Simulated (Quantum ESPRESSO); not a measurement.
# AlAs (F-43m) in Quantum ESPRESSO: notebook, part 2 of 2

Quantum ESPRESSO 7.5. Earlier steps stand in the parts before.

**3. Phonons, BLYP**

File pw.in:

```
&CONTROL
  calculation = 'scf'
  prefix = 'pwscf'
  outdir = './tmp'
  pseudo_dir = './pseudo'
  tprnfor = .true.
  tstress = .true.
  disk_io = 'low'
/
&SYSTEM
  ibrav = 0
  nat = 2
  ntyp = 2
  ecutwfc = 84
  nbnd = 15
  input_dft = 'blyp'
  occupations = 'smearing'
  smearing = 'fd'
  degauss = 0.00367493
/
&ELECTRONS
  conv_thr = 4d-10
  electron_maxstep = 120
  mixing_beta = 0.5
/
ATOMIC_SPECIES
As    74.9216 As.upf
Al    26.9815 Al.upf
CELL_PARAMETERS angstrom
   0.0000000000    2.8304000000    2.8304000000
   2.8304000000    0.0000000000    2.8304000000
   2.8304000000    2.8304000000    0.0000000000
ATOMIC_POSITIONS crystal
As     0.7500000000    0.7500000000    0.7500000000
Al     0.0000000000    0.0000000000    0.0000000000
K_POINTS automatic
6 6 6 1 1 1
```

File relax.in:

```
&CONTROL
  calculation = 'vc-relax'
  prefix = 'pwscf'
  outdir = './tmp'
  pseudo_dir = './pseudo'
  tprnfor = .true.
  tstress = .true.
  disk_io = 'low'
  nstep = 40
  forc_conv_thr = 0.0001
  etot_conv_thr = 1d-06
/
&SYSTEM
  ibrav = 0
  nat = 2
  ntyp = 2
  ecutwfc = 84
  nbnd = 15
  input_dft = 'blyp'
  occupations = 'smearing'
  smearing = 'fd'
  degauss = 0.00367493
/
&ELECTRONS
  conv_thr = 4d-10
  electron_maxstep = 120
  mixing_beta = 0.5
/
&IONS
  ion_dynamics = 'bfgs'
/
&CELL
  cell_dynamics = 'bfgs'
  press = 0
  press_conv_thr = 0.2
/
ATOMIC_SPECIES
As    74.9216 As.upf
Al    26.9815 Al.upf
CELL_PARAMETERS angstrom
   0.0000000000    2.8304000000    2.8304000000
   2.8304000000    0.0000000000    2.8304000000
   2.8304000000    2.8304000000    0.0000000000
ATOMIC_POSITIONS crystal
As     0.7500000000    0.7500000000    0.7500000000
Al     0.0000000000    0.0000000000    0.0000000000
K_POINTS automatic
6 6 6 1 1 1
```

File scf2.in:

```
&CONTROL
  calculation = 'scf'
  prefix = 'pwscf'
  outdir = './tmp'
  pseudo_dir = './pseudo'
  tprnfor = .true.
  tstress = .true.
  disk_io = 'low'
/
&SYSTEM
  ibrav = 0
  nat = 2
  ntyp = 2
  ecutwfc = 84
  nbnd = 15
  input_dft = 'blyp'
  occupations = 'fixed'
/
&ELECTRONS
  conv_thr = 1d-13
  electron_maxstep = 120
  mixing_beta = 0.5
  startingpot = 'file'
  startingwfc = 'file'
/
ATOMIC_SPECIES
As    74.9216 As.upf
Al    26.9815 Al.upf
CELL_PARAMETERS angstrom
   0.0000000000    2.8982191744    2.8982191744
   2.8982191744    0.0000000000    2.8982191744
   2.8982191744    2.8982191744    0.0000000000
ATOMIC_POSITIONS crystal
As     0.7500000000    0.7500000000    0.7500000000
Al     0.0000000000    0.0000000000    0.0000000000
K_POINTS automatic
6 6 6 1 1 1
```

File ph.in:

```
phonons of AlAs
&INPUTPH
  prefix = 'pwscf'
  outdir = './tmp'
  tr2_ph = 1d-16
  fildyn = 'dyn'
  niter_ph = 60
  alpha_mix(1) = 0.7
  epsil = .true.
/
0.0000000000 0.0000000000 0.0000000000
```

File dynmat.in:

```
&INPUT
  fildyn = 'dyn'
  asr = 'crystal'
  lperm = .true.
  filout = 'dynmat.disp'
  fileig = 'dynmat.eig'
/
```

File dynmat_lo.in:

```
&INPUT
  fildyn = 'dyn'
  asr = 'crystal'
  filout = 'dynmat_lo.disp'
  fileig = 'dynmat_lo.eig'
  q(1) = 0
  q(2) = 0
  q(3) = 1
/
```

Potentials or basis: PseudoDojo 0.4.1 SR PBE standard.

Run with:

```
$ OMP_NUM_THREADS=1 pw.x -in pw.in > pw.out
$ OMP_NUM_THREADS=1 pw.x -in relax.in > relax.out
$ OMP_NUM_THREADS=1 pw.x -in scf2.in > scf2.out
$ OMP_NUM_THREADS=1 ph.x -in ph.in > ph.out
$ OMP_NUM_THREADS=1 dynmat.x -in dynmat.in > dynmat.out
$ OMP_NUM_THREADS=1 dynmat.x -in dynmat_lo.in > dynmat_lo.out
```

pw.out:

```text
This program is part of the open-source Quantum ESPRESSO suite
     for quantum simulation of materials; please cite
         "P. Giannozzi et al., J. Phys.:Condens. Matter 21 395502 (2009);
         "P. Giannozzi et al., J. Phys.:Condens. Matter 29 465901 (2017);
         "P. Giannozzi et al., J. Chem. Phys. 152 154105 (2020);
     in publications or presentations arising from this work. More details at

     IMPORTANT: XC functional enforced from input :
     Exchange-correlation= BLYP
                           (   1   3   1   3   0   0   0)
     Any further DFT definition will be discarded
     Please, verify this is what you really want

     Message from routine setup:
     using ibrav=0 with symmetry is DISCOURAGED, use correct ibrav instead

     G-vector sticks info
     --------------------
     sticks:   dense  smooth     PW     G-vecs:    dense   smooth      PW
     Sum        1333    1333    385                31879    31879    5065

     Using Slab Decomposition

     bravais-lattice index     =            0
     lattice parameter (alat)  =       7.5642  a.u.
     unit-cell volume          =     306.0343 (a.u.)^3
     number of atoms/cell      =            2
     number of atomic types    =            2
     number of electrons       =        18.00
     number of Kohn-Sham states=           15
     kinetic-energy cutoff     =      84.0000  Ry
     charge density cutoff     =     336.0000  Ry
     scf convergence threshold =      4.0E-10
     mixing beta               =       0.5000
     number of iterations used =            8  plain     mixing
     Exchange-correlation= BLYP
                           (   1   3   1   3   0   0   0)

     celldm(1)=   7.564177  celldm(2)=   0.000000  celldm(3)=   0.000000
     celldm(4)=   0.000000  celldm(5)=   0.000000  celldm(6)=   0.000000

     crystal axes: (cart. coord. in units of alat)
               a(1) = (   0.000000   0.707107   0.707107 )
               a(2) = (   0.707107   0.000000   0.707107 )
               a(3) = (   0.707107   0.707107   0.000000 )

     reciprocal axes: (cart. coord. in units 2 pi/alat)
               b(1) = ( -0.707107  0.707107  0.707107 )
               b(2) = (  0.707107 -0.707107  0.707107 )
               b(3) = (  0.707107  0.707107 -0.707107 )

     PseudoPot. # 1 for As read from file:
     As.upf
     Pseudo is Norm-conserving + core correction, Zval = 15.0
     Generated using ONCVPSP code by D. R. Hamann
     Using radial grid of 1358 points,  6 beta functions with:
                l(1) =   0
                l(2) =   0
                l(3) =   1
                l(4) =   1
                l(5) =   2
                l(6) =   2

     PseudoPot. # 2 for Al read from file:
     Al.upf
     Pseudo is Norm-conserving + core correction, Zval =  3.0
     Generated using ONCVPSP code by D. R. Hamann
     Using radial grid of 1876 points,  6 beta functions with:
                l(1) =   0
                l(2) =   0
                l(3) =   1
                l(4) =   1
                l(5) =   2
                l(6) =   2

     atomic species   valence    mass     pseudopotential
     As               15.00    74.92160     As( 1.00)
     Al                3.00    26.98150     Al( 1.00)

     24 Sym. Ops. (no inversion) found

   Cartesian axes

     site n.     atom                  positions (alat units)
         1        As     tau(   1) = (   1.0606602   1.0606602   1.0606602  )
         2        Al     tau(   2) = (   0.0000000   0.0000000   0.0000000  )

     number of k points=    28  Fermi-Dirac smearing, width (Ry)=  0.0037
                       cart. coord. in units 2pi/alat
        k(    1) = (   0.0589256   0.0589256   0.0589256), wk =   0.0185185
        k(    2) = (   0.1767767   0.1767767  -0.0589256), wk =   0.0555556
        k(    3) = (   0.2946278   0.2946278  -0.1767767), wk =   0.0555556
        k(    4) = (  -0.2946278  -0.2946278   0.4124790), wk =   0.0555556
        k(    5) = (  -0.1767767  -0.1767767   0.2946278), wk =   0.0555556
        k(    6) = (  -0.0589256  -0.0589256   0.1767767), wk =   0.0555556
[... 20 lines left out ...]
        k(   27) = (   0.2946278   0.2946278   0.2946278), wk =   0.0185185
        k(   28) = (  -0.2946278  -0.2946278   0.8838835), wk =   0.0555556

     Dense  grid:    31879 G-vectors     FFT dimensions: (  45,  45,  45)

     Initial potential from superposition of free atoms

     starting charge      17.9973, renormalised to      18.0000
     Starting wfcs are   13 randomized atomic wfcs +    2 random wfcs

     Self-consistent Calculation

     iteration #  1     ecut=    84.00 Ry     beta= 0.50
     Davidson diagonalization with overlap
     ethr =  1.00E-02,  avg # of iterations =  7.4

     Threshold (ethr) on eigenvalues was too large:
     Diagonalizing with lowered threshold

     Davidson diagonalization with overlap
     ethr =  5.07E-04,  avg # of iterations =  2.0

     total energy              =    -216.46661084 Ry
     estimated scf accuracy    <       0.09164815 Ry
[... 57 lines left out ...]
     iteration # 10     ecut=    84.00 Ry     beta= 0.50
     Davidson diagonalization with overlap
     ethr =  3.69E-12,  avg # of iterations =  2.7

     End of self-consistent calculation

          k = 0.0589 0.0589 0.0589 (  3927 PWs)   bands (ev):

   -27.2271 -27.2271 -27.2271 -27.2149 -27.2149  -4.8821   6.1459   6.8247
     6.8247   9.5572  11.4794  11.5061  11.5061  15.7970  15.7970

          k = 0.1768 0.1768-0.0589 (  3967 PWs)   bands (ev):

   -27.2271 -27.2268 -27.2267 -27.2149 -27.2147  -4.5428   4.3463   6.0341
     6.6995  10.2181  11.7514  11.7901  12.8271  14.7327  15.8196

          k = 0.2946 0.2946-0.1768 (  3962 PWs)   bands (ev):

   -27.2269 -27.2263 -27.2263 -27.2148 -27.2147  -3.8709   2.2487   5.6262
     6.2600   9.8092  11.9061  11.9951  14.6117  15.7731  16.7383

          k =-0.2946-0.2946 0.4125 (  3973 PWs)   bands (ev):
[... 16 lines left out ...]
   -27.2274 -27.2264 -27.2264 -27.2150 -27.2145  -4.3758   4.1017   5.8812
     5.8947  10.2469  11.1254  12.8771  13.1355  14.5204  16.7848

          k = 0.4125 0.1768-0.0589 (  3979 PWs)   bands (ev):

   -27.2273 -27.2261 -27.2259 -27.2151 -27.2144  -3.8160   2.7436   4.8625
     5.5954  10.2920  11.4783  12.5737  14.0380  16.1780  18.1620

          k =-0.1768-0.4125 0.5303 (  3983 PWs)   bands (ev):
[... 6 lines left out ...]
   -27.2268 -27.2263 -27.2260 -27.2149 -27.2145  -3.6204   2.3309   4.3138
     5.8013  10.8239  11.6916  13.0235  13.7772  15.6895  17.4834

          k = 0.0589-0.1768 0.2946 (  3968 PWs)   bands (ev):

   -27.2271 -27.2265 -27.2264 -27.2149 -27.2146  -4.2307   3.4920   5.4382
     6.2781  10.6012  11.3693  12.7214  12.8443  14.9269  16.8087

          k = 0.5303 0.0589 0.0589 (  3995 PWs)   bands (ev):
[... 6 lines left out ...]
   -27.2275 -27.2256 -27.2252 -27.2153 -27.2141  -3.0935   1.7911   4.0992
     4.7474   9.5411  10.8056  14.7886  16.2379  16.9623  18.7887

          k = 0.0589-0.4125 0.5303 (  3989 PWs)   bands (ev):

   -27.2269 -27.2261 -27.2255 -27.2150 -27.2144  -3.1917   1.9201   3.6578
     5.2017  10.1847  12.7866  13.7809  14.6559  15.2485  17.1676

          k = 0.1768-0.2946 0.4125 (  3977 PWs)   bands (ev):

   -27.2268 -27.2262 -27.2260 -27.2148 -27.2146  -3.5904   1.8727   5.0426
     5.8599  10.2692  11.4665  12.6918  14.4534  16.5285  17.6685

          k =-0.6482 0.0589 0.0589 (  3984 PWs)   bands (ev):

   -27.2279 -27.2253 -27.2252 -27.2154 -27.2140  -3.1077   1.6936   4.5669
     4.8607   8.8610   9.7563  16.6066  16.7012  18.1342  19.0905

          k =-0.5303 0.1768-0.0589 (  3992 PWs)   bands (ev):

   -27.2274 -27.2258 -27.2255 -27.2152 -27.2142  -3.3868   2.1484   4.3866
     5.0334   9.8163  11.0671  13.5559  15.3967  17.3563  18.4592

          k =-0.4125 0.0589 0.0589 (  3992 PWs)   bands (ev):

   -27.2276 -27.2259 -27.2259 -27.2152 -27.2143  -3.9266   3.0884   5.2598
     5.4043   9.6326  10.7037  13.8248  14.2981  15.8587  17.7260

          k = 0.1768 0.1768 0.1768 (  3966 PWs)   bands (ev):
[... 31 lines left out ...]
   -27.2270 -27.2261 -27.2252 -27.2151 -27.2143  -3.0791   1.9056   3.7780
     4.5243  10.8172  12.2353  12.9985  14.3845  16.8661  18.8716

          k =-0.7660 0.1768 0.1768 (  3983 PWs)   bands (ev):

   -27.2273 -27.2257 -27.2255 -27.2151 -27.2143  -3.1242   1.8441   3.6985
     5.1780   9.4279  12.0746  14.8042  14.9889  16.3367  17.1651

          k = 0.2946 0.2946 0.2946 (  3957 PWs)   bands (ev):
[... 6 lines left out ...]
   -27.2267 -27.2262 -27.2260 -27.2148 -27.2146  -3.4441   1.6902   4.6905
     5.8211  10.1481  11.8572  12.6709  15.2290  16.5115  16.9129

     the Fermi energy is     7.8533 ev

!    total energy              =    -216.47743969 Ry
     estimated scf accuracy    <          5.1E-12 Ry
     smearing contrib. (-TS)   =      -0.00000000 Ry
     internal energy E=F+TS    =    -216.47743969 Ry

     The total energy is F=E-TS. E is the sum of the following terms:
     one-electron contribution =    -135.29904958 Ry
     hartree contribution      =      75.20882515 Ry
     xc contribution           =     -49.34848922 Ry
     ewald contribution        =    -107.03872604 Ry

     convergence has been achieved in  10 iterations

     Forces acting on atoms (cartesian axes, Ry/au):

     atom    1 type  1   force =     0.00000000    0.00000000   -0.00000000
     atom    2 type  2   force =    -0.00000000   -0.00000000    0.00000000

     Total force =     0.000000     Total SCF correction =     0.000000

     Computing stress (Cartesian axis) and pressure

          total   stress  (Ry/bohr**3)                   (kbar)     P=       51.24
   0.00034830  -0.00000000  -0.00000000           51.24       -0.00       -0.00
  -0.00000000   0.00034830   0.00000000           -0.00       51.24        0.00
  -0.00000000   0.00000000   0.00034830           -0.00        0.00       51.24

=------------------------------------------------------------------------------=
   JOB DONE.
=------------------------------------------------------------------------------=
```

Results:

| Property | Result |
| --- | --- |
| Free energy | -2945.3776 eV |
| Relaxed volume | 24.34 Å³/atom |
| Relaxed cell | a = 4.099 Å, b = 4.099 Å, c = 4.099 Å, α = 60.00°, β = 60.00°, γ = 60.00° |
| Space group after relaxing (to 0.05 Å) | F-43m (No. 216) |
| Pressure after relaxing | 0.1 GPa |
| Electronic dielectric tensor (diagonal) | 9.22 |
| Born charges (mean of the diagonal) | As -2.22; Al +2.22 e |
| Highest phonon frequency at Γ, LO-TO splitting left out | 332 cm⁻¹ |
| Static dielectric tensor (diagonal) | 11.48 |

The path:
| step | energy change (eV) | largest force (eV/Å) | pressure (GPa) | volume (Å³) |
| --- | --- | --- | --- | --- |
| 1 | 0.0000 | 0.0000 | 5.12 | 45.35 |
| 2 | -0.0305 | 0.0000 | 3.10 | 46.54 |
| 3 | -0.0479 | 0.0000 | 1.10 | 47.88 |
| 4 | -0.0506 | 0.0000 | 0.05 | 48.65 |
| 5 | -0.0506 | 0.0000 | 0.00 | 48.69 |

Final structure:
```
As Al
1.0
     0.00000    2.89822    2.89822
     2.89822    0.00000    2.89822
     2.89822    2.89822    0.00000
As Al
1 1
Direct
  0.75000 0.75000 0.75000
  0.00000 0.00000 0.00000
```

Phonon frequencies in cm⁻¹ (negative: imaginary):
```csv
q point,frequencies
"(0.000, 0.000, 0.000)",3 3 3 332 332 332
```

Electronic dielectric tensor:
```
9.22 0.00 0.00
0.00 9.22 0.00
0.00 0.00 9.22
```

Born effective charge tensors (e):
atom 1, As
```
-2.22  0.00  0.00
 0.00 -2.22  0.00
 0.00  0.00 -2.22
```
atom 2, Al
```
2.22 0.00 0.00
0.00 2.22 0.00
0.00 0.00 2.22
```

Optical modes at Γ, degenerate ones joined, polar ones without the macroscopic field:
| cm⁻¹ | components | symmetry | active in | IR intensity, summed ((D/Å)²/amu) |
| --- | --- | --- | --- | --- |
| 332 | 3 | T2 | IR and Raman | 17.15 |

Zone-centre frequencies without and with the macroscopic field along z (cm⁻¹):
```tsv
	optical modes in rising order
without	332 332 332
with the field	332 332 371
```

Static dielectric tensor, electrons and zone-centre modes:
```
11.48  0.00  0.00
 0.00 11.48  0.00
 0.00  0.00 11.48
```

Caveat: the potentials were made for another functional, which shifts forces and pressure.

**4. Comparison with measurements**

Step 2. Against the measured high-frequency dielectric constant of AlAs, 8.16 (a printed reference work, textbook), the calculated 9.35 is off by +14.6 %.

Step 3. Against the measured high-frequency dielectric constant of AlAs, 8.16 (a printed reference work, textbook), the calculated 9.22 is off by +12.9 %.
